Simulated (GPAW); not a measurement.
Runs of GPAW 26.7.0 on BP. The structure is cubic, space group F-43m (No. 216). The conventional cell has a = 4.538 Å, b = 4.538 Å, c = 4.538 Å, α = 90.00°, β = 90.00°, γ = 90.00°. P (site symmetry -43m) is surrounded by 4 B at 1.97 Å. B (site symmetry -43m) has 4 P at 1.97 Å as nearest neighbours. 

```csv
task,level,potentials or basis,cell,smearing,band path,band points,optimizer,fmax,max steps,gap on the mesh (eV),pressure (GPa),relaxed volume (Å³/atom)
band structure,LDA,"the program's PAW data sets (release 1.2.1) made for this functional, pw",as given,fermi-dirac 0.05 eV,"GXWKGLUWLK,UX",100,-,-,-,1.19,-5.0,-
band structure,r2SCAN,"GPAW PAW data sets (gpaw-data 1.2.1), pw",as given,fermi-dirac 0.05 eV,"GXWKGLUWLK,UX",60,-,-,-,1.42,0.1,-
relaxation of cell and atoms,LDA,"the program's PAW data sets (release 1.2.1) made for this functional, pw",relaxed to 10 GPa,fermi-dirac 0.05 eV,-,-,BFGS,0.05 eV/Å,100,(a),10.0,-
single point,PBE,"GPAW PAW data sets (gpaw-data 1.2.1), pw",as given,gaussian 0.011 eV,-,-,-,-,-,1.24,1.4,-
relaxation of cell and atoms,PBE,"GPAW PAW data sets (gpaw-data 1.2.1), pw",relaxed,fermi-dirac 0.05 eV,-,-,BFGS,0.02 eV/Å,60,1.25,0.0,11.78
relaxation of cell and atoms,PBEsol,"PAW data sets generated in the run's folder for this functional, pw",relaxed,fermi-dirac 0.05 eV,-,-,FIRE,0.02 eV/Å,60,(b),-0.1,11.57
single point,PBEsol,"PAW data sets generated in the run's folder for this functional, pw",the cell as VASP's run set it,gaussian 0.1 eV,-,-,-,-,-,1.14,-1.7,-
relaxation of cell and atoms,RPBE,"the program's PAW data sets (release 1.2.1) made for this functional, pw",relaxed to 20 GPa,fermi-dirac 0.05 eV,-,-,BFGS,0.02 eV/Å,100,1.15,20.0,-
band structure,RPBE,"the program's PAW data sets (release 1.2.1) made for this functional, pw",as given,fermi-dirac 0.05 eV,"GXWKGLUWLK,UX",80,-,-,-,(c),4.2,-
band structure,PBEsol,"PAW data sets generated in the run's folder for this functional, pw",as given,fermi-dirac 0.05 eV,"GXWKGLUWLK,UX",80,-,-,-,1.14,-1.7,-
relaxation of cell and atoms,revPBE,"the program's PAW data sets (release 1.2.1) made for this functional, pw",relaxed to 5 GPa,fermi-dirac 0.05 eV,-,-,BFGS,0.02 eV/Å,100,1.24,5.0,-
band structure,BLYP,"PAW data sets generated in the run's folder for this functional, pw",as given,fermi-dirac 0.05 eV,"GXWKGLUWLK,UX",100,-,-,-,1.51,6.2,-
```

Alike in all rows: no spin polarisation; k mesh 10 × 10 × 10; cutoff (eV) 800.

Estimate the missing entries.

(a) 1.09; (b) 1.12; (c) 1.27.

Caveats: the real-space grid changes only in steps as the cell moves (some runs); the PAW data sets were made with another functional, which shifts forces and pressure a little (some runs).

A k mesh can miss the band edges.

Timing: 12 timed runs behind this (inputs of 2 atoms) took 12 to 81 s of wall time each (median 35 s), on one thread of Arm Neoverse V1 or Arm Neoverse V2. For example: PBEsol single point, 12 s; RPBE band structure, 29 s; LDA band structure, 34 s; revPBE cell relaxation, 35 s; LDA cell relaxation, 46 s; r2SCAN band structure, 81 s. Each time covers all that its run computed. The hosts were shared with other jobs, which can slow a run.
